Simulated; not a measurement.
# SrBi3 (Pm-3m): cell relaxations under several functionals from a Python script

Aim: cell relaxations under several functionals, for SrBi3 (Pm-3m), run from a script.

All numbers are computed with an electronic-structure code, driven from Python. The levels of theory stand in the script.

## (1) The structure

The structure is cubic, space group Pm-3m (No. 221). Conventional cell: a = 5.052 Å, b = 5.052 Å, c = 5.052 Å, α = 90.00°, β = 90.00°, γ = 90.00°. Around Sr (site symmetry m-3m) lie 12 Bi at 3.57 Å. Bi (site symmetry 4/mmm) has 4 Sr at 3.57 Å and 8 Bi at 3.57 Å in its first shell of neighbours.

The script holds or builds the structure itself.

## (2) The script

File srbi3_lattice.py:

```python
"""How the lattice of SrBi3 depends on the functional."""

import dft
from ase import Atoms
import numpy as np

def edges_and_angles(cell):
    cell = np.asarray(cell)
    a, b, c = np.linalg.norm(cell, axis=1)
    cosines = cell[1] @ cell[2] / (b * c), cell[0] @ cell[2] / (a * c), cell[0] @ cell[1] / (a * b)
    return (a, b, c, *np.degrees(np.arccos(cosines)))


def main() -> None:
    atoms = Atoms(
        ["Sr", "Bi", "Bi", "Bi"],
        scaled_positions=[
            [0.0, 0.0, 0.0],
            [0.5, 0.5, 0.0],
            [0.5, 0.0, 0.5],
            [0.0, 0.5, 0.5],
        ],
        cell=[
            [5.052219, 0.0, 0.0],
            [0.0, 5.052219, 0.0],
            [0.0, 0.0, 5.052219],
        ],
        pbc=True,
    )
    cell = dft.Crystal.from_ase(atoms)

    base = cell.calculation()
    base = base.basis(550)
    base = base.kpoints(5, 5, 5).occupations("fermi_dirac", width=0.1)
    base = base.relax(cell=True, max_steps=100)

    levels = [("pbesol", "none"), ("pbesol", "d3bj"), ("blyp", "d3bj")]
    print("level            a       b       c    alpha   beta  gamma  V/atom  steps")
    for name, dispersion in levels:
        seen = []
        run = base.functional(name, dispersion=dispersion).session().plan()
        res = run.execute(on_event=lambda e: seen.append(e) if e["event"] == "relax_step" else None)
        cell = res.lattice.cell_ang
        label = name if dispersion == "none" else f"{name}+{dispersion}"
        print("{:13s} {:7.4f} {:7.4f} {:7.4f} {:6.2f} {:6.2f} {:6.2f}".format(label, *edges_and_angles(cell)), f"{abs(np.linalg.det(cell)) / len(res.lattice.sites):7.3f} {len(seen):5d}")


if __name__ == "__main__":
    main()
```

## (3) What the engine is handed

The package turns the script's settings into the engine's input (first run):

```yaml
crystal:
  lattice:
    - [5.052219, 0.0, 0.0]
    - [0.0, 5.052219, 0.0]
    - [0.0, 0.0, 5.052219]
  atoms:
    - { symbol: Sr, position: [0.0, 0.0, 0.0] }
    - { symbol: Bi, position: [0.5, 0.5, 0.0] }
    - { symbol: Bi, position: [0.5, 0.0, 0.5] }
    - { symbol: Bi, position: [0.0, 0.5, 0.5] }
basis:
  ecutwfc: 550.0
kpoints:
  mp_grid:
    grid: [5, 5, 5]
hamiltonian:
  xc: pbesol
  dispersion: none
scf:
  occupations:
    method: fermi_dirac
    width: 0.1
relax:
  max_steps: 100
  cell: {}
```

## (4) The run

Started as:

```console
> python srbi3_lattice.py
```

The program printed:

```text
level            a       b       c    alpha   beta  gamma  V/atom  steps
pbesol         4.9860  4.9860  4.9860  90.00  90.00  90.00  30.988     4
pbesol+d3bj    4.8940  4.8940  4.8940  90.00  90.00  90.00  29.305     5
blyp+d3bj      4.9902  4.9902  4.9902  90.00  90.00  90.00  31.066     4
```

It took 51 s on 1 thread of Arm Neoverse V1, shared host; peak memory 0.51 GiB.

## (5) What changed from run to run

The engine's inputs for the other runs:

Run 2, against run 1:

```diff
@@ -18 +18 @@
-  dispersion: none
+  dispersion: d3bj
```

Run 3, against run 1:

```diff
@@ -17,2 +17,2 @@
-  xc: pbesol
-  dispersion: none
+  xc: blyp
+  dispersion: d3bj
```

## (6) What each run gave

From the records of these 3 runs:

| run | functional | dispersion | energy (eV/atom) | final volume (Å³/atom) | pressure (GPa) | SCF cycles in all | CPU time (s) |
| --- | --- | --- | --- | --- | --- | --- | --- |
| 1 | pbesol | none | -10055.0624 | 30.99 | -0.03 | 22 | 15 |
| 2 | pbesol | d3bj | -10055.5728 | 29.30 | -0.01 | 27 | 19 |
| 3 | blyp | d3bj | -10209.5925 | 31.07 | -0.02 | 22 | 16 |

Energies are free energies F = E - TS of the smeared occupations. Totals under unlike functionals or potentials can't be compared directly.

## (7) Path of the relaxation of run 1

Relaxation path:

```
step  energy from step 1 (eV/cell)  largest force component (eV/Å)  pressure (GPa)  volume (Å³)
   1                        0.0000                          0.0000           -1.75       128.96
   2                       -0.0277                          0.0000            0.38       122.91
   3                       -0.0288                          0.0000           -0.03       123.95
   4                       -0.0288                          0.0000           -0.03       123.95
```

Step 1 is the start. Step 4 repeats the geometry before it on a plane-wave basis chosen anew for that cell, so its energy need not be comparable with the rows above.

|  | before | after | change |
| --- | --- | --- | --- |
| a (Å) | 5.052 | 4.986 | -1.3 % |
| b (Å) | 5.052 | 4.986 | -1.3 % |
| c (Å) | 5.052 | 4.986 | -1.3 % |
| volume (Å³/atom) | 32.24 | 30.99 | -3.9 % |
| shortest distance (Å) | 3.572 | 3.526 | -1.3 % |
| space group (0.01 Å) | Pm-3m | Pm-3m | same |

The run keeps the 48 symmetry operations of the start, so it could not have lowered the symmetry.

## (8) The relaxation of run 3, step by step

The steps of the relaxation:

```
step  E - E(step 1) (eV/cell)  largest force component (eV/Å)  pressure (GPa)  volume (Å³)
   1                   0.0000                          0.0000           -1.60       128.96
   2                  -0.0239                          0.0000            0.30       123.43
   3                  -0.0246                          0.0000           -0.02       124.27
   4                  -0.0245                          0.0000           -0.02       124.27
```

Step 1 is the start. Step 4 repeats the geometry before it on a plane-wave basis chosen anew for that cell, so its energy need not be comparable with the rows above.

|  | before | after | change |
| --- | --- | --- | --- |
| a (Å) | 5.052 | 4.990 | -1.2 % |
| b (Å) | 5.052 | 4.990 | -1.2 % |
| c (Å) | 5.052 | 4.990 | -1.2 % |
| volume (Å³/atom) | 32.24 | 31.07 | -3.6 % |
| shortest distance (Å) | 3.572 | 3.529 | -1.2 % |
| space group (0.01 Å) | Pm-3m | Pm-3m | same |

Forces and stress were held to the start's 48 operations: a distortion of lower symmetry was not tested.

## (9) Summary of results

| quantity | value |
| --- | --- |
| runs compared | 3 |
| relaxed volume | 29.30 (pbesol d3bj) to 31.07 Å³/atom (blyp d3bj) |

**Reading.** From smallest to largest: PBEsol+D3BJ (29.30 Å³ an atom, -9.1 % against the start), PBEsol (30.99 Å³ an atom, -3.9 % against the start) and BLYP+D3BJ (31.07 Å³ an atom, -3.6 % against the start). The spread is 6.0 % in volume. In run 1, over 2 moves the cell shrank by 3.9 % in volume, and the space group stayed Pm-3m. In run 3, the volume shrank by 3.6 % over 2 moves, and the space group stayed Pm-3m. Reading the output:
- Forces vanish by symmetry, so the ions can't move, and the end may be a saddle.
- BLYP and dispersion corrections can be off by several per cent in the lattices of metals, and by several GPa in the pressure at a fixed cell.
- For a metal this k-point mesh is coarse: on a finer one energies can move by several to tens of meV an atom and pressures by half a GPa or more, differences at one mesh by less.
- Spin-orbit coupling, which matters for elements this heavy, is left out.
- This cell is a computed structure, which may not be the phase found in nature.
